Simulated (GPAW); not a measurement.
A run of GPAW 26.7.0 is set up as follows.

The input run.py:

```python
from ase import Atoms
from ase.filters import FrechetCellFilter
from ase.io import write
from ase.optimize import BFGS
from ase.units import GPa
from gpaw import GPAW, PW, setup_paths

setup_paths.insert(0, '.')

atoms = Atoms(['Ti', 'Al', 'Al', 'Al'],
              cell=[[3.95567125, 0.0, 0.0],
                    [0.0, 3.95567125, 0.0],
                    [0.0, 0.0, 3.95567125]],
              scaled_positions=[[0.0, 0.0, 0.0],
                                [0.0, 0.5, 0.5],
                                [0.5, 0.0, 0.5],
                                [0.5, 0.5, 0.0]],
              pbc=True)

calc = GPAW(mode=PW(600),
            xc='PBEsol',
            kpts={'size': (7, 7, 7), 'gamma': True},
            occupations={'name': 'fermi-dirac', 'width': 0.05},
            nbands=23,
            convergence={'density': 1e-05, 'forces': 0.0001},
            maxiter=150,
            txt='gpaw.txt')
atoms.calc = calc
opt = BFGS(FrechetCellFilter(atoms, scalar_pressure=20 * GPa), trajectory='relax.traj', logfile='-')
done = opt.run(fmax=0.02, steps=60)
calc.write('gs.gpw')
write('result.traj', atoms)
print('Converged:', done)
print('Cell:', atoms.cell.cellpar().round(4))
print('Volume:', round(atoms.get_volume(), 4))
print(atoms.get_scaled_positions().round(5))
```

Potentials or basis: PAW data sets generated in the run's folder for this functional, pw.

Launch:

```sh
$ gpaw-setup -f PBEsol Al Ti
$ OMP_NUM_THREADS=1 python run.py
```

Estimate the band gap on the k mesh.

none (metal or under the smearing width).

What does it give for the relaxed volume?

13.46 Å³/atom.

Predict the space group after relaxing (to 0.05 Å).

Pm-3m (No. 221).

Estimate the relaxed cell.

a = 3.776 Å, b = 3.776 Å, c = 3.776 Å, α = 90.00°, β = 90.00°, γ = 90.00°.

Final structure:
```
CELL_PARAMETERS angstrom
3.77600 0.00000 0.00000
0.00000 3.77600 0.00000
0.00000 0.00000 3.77600
ATOMIC_POSITIONS crystal
Ti 0.00000 0.00000 0.00000
Al 0.00000 0.50000 0.50000
Al 0.50000 0.00000 0.50000
Al 0.50000 0.50000 0.00000
```

Caveat: the real-space grid changes only in steps as the cell moves.

Time and hardware: the PBEsol cell relaxation behind this (4 atoms in its input) took 68 s of wall time on one thread of Arm Neoverse V2. The host was shared, so the time is rough.
